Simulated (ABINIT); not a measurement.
Input of an ABINIT 10.8.3 (patched build) run:

File run.abi:

```
# Datasets: ground state, then fixed potential
ndtset 2

# Pseudopotentials
pp_dirpath "./"
pseudos "Lu.LDA_PW-JTH.xml, As.LDA_PW-JTH_sp.xml"

# Structure
acell 3*1.0 Angstrom
rprim
     0.0000000000     2.8381907470     2.8381907470
     2.8381907470     0.0000000000     2.8381907470
     2.8381907470     2.8381907470     0.0000000000
ntypat 2
znucl 71 33
natom 2
typat 1 2
xred
     0.5000000000     0.5000000000     0.5000000000
     0.0000000000     0.0000000000     0.0000000000

# Plane-wave basis
ecut 23.0
pawecutdg 45.0

# Exchange and correlation
ixc 7

# Bands and occupations
occopt 3
tsmear 0.05 eV

# SCF cycle
nstep 100

# Output
iomode 3
prtwf 0
prteig 0
prtebands 0
enunit 1
prtden1 1

# Dataset 1
kptopt1 1
ngkpt1 8 8 8
nshiftk1 1
shiftk1 0.0 0.0 0.0
nband1 19
tolvrs1 1.0e-9

# Dataset 2: bands along G-X-W-K-G-L-U-W-L-K
iscf2 -2
getden2 1
nband2 25
nbdbuf2 4
tolwfr2 1.0e-11
kptopt2 -9
ndivsm2 5
prteig2 1
kptbounds2
     0.0000000000     0.0000000000     0.0000000000
     0.5000000000     0.0000000000     0.5000000000
     0.5000000000     0.2500000000     0.7500000000
     0.3750000000     0.3750000000     0.7500000000
     0.0000000000     0.0000000000     0.0000000000
     0.5000000000     0.5000000000     0.5000000000
     0.6250000000     0.2500000000     0.6250000000
     0.5000000000     0.2500000000     0.7500000000
     0.5000000000     0.5000000000     0.5000000000
     0.3750000000     0.3750000000     0.7500000000
```

Potentials or basis: JTH PAW LDA v2.0 sp.

The run is started by

```console
$ abinit run.abi > log 2>&1
```

Question: Predict the pressure.

Answer: -5.6 GPa.

Question: Predict the band gap on the k mesh.

Answer: None (metal or under the smearing width).

Levels at the corners of the path, in eV from the Fermi level:
```tsv
point	band 11	band 12	band 13	band 14	band 15	band 16	band 17	band 18	band 19	band 20
Γ	-4.76	-4.76	0.79	0.79	0.79	1.48	1.48	1.48	2.40	2.40
X	-4.78	-4.78	-3.29	-0.80	-0.80	-0.53	2.77	3.57	4.98	4.98
W	-4.78	-4.76	-2.77	-2.77	-2.66	3.06	3.06	3.29	4.99	5.33
K	-4.78	-4.77	-3.17	-3.06	-1.50	1.29	4.24	4.40	4.82	5.29
Γ	-4.76	-4.76	0.79	0.79	0.79	1.48	1.48	1.48	2.40	2.40
L	-4.77	-4.76	-4.75	-2.07	-2.07	3.87	4.12	4.12	4.15	7.43
U	-4.78	-4.77	-3.17	-3.06	-1.50	1.29	4.24	4.40	4.82	5.29
W	-4.78	-4.76	-2.77	-2.77	-2.66	3.06	3.06	3.29	4.99	5.33
L	-4.77	-4.76	-4.75	-2.07	-2.07	3.87	4.12	4.12	4.15	7.43
K	-4.78	-4.77	-3.17	-3.06	-1.50	1.29	4.24	4.40	4.82	5.29
```

Caveat: spin-orbit coupling is left out, which moves the levels of the heavy elements; this set keeps more shells in the core, which shifts pressures and gaps.

The LDA band structure behind this (2 atoms in its input) took 3 min on one thread of Arm Neoverse V1. The host was shared with other jobs.
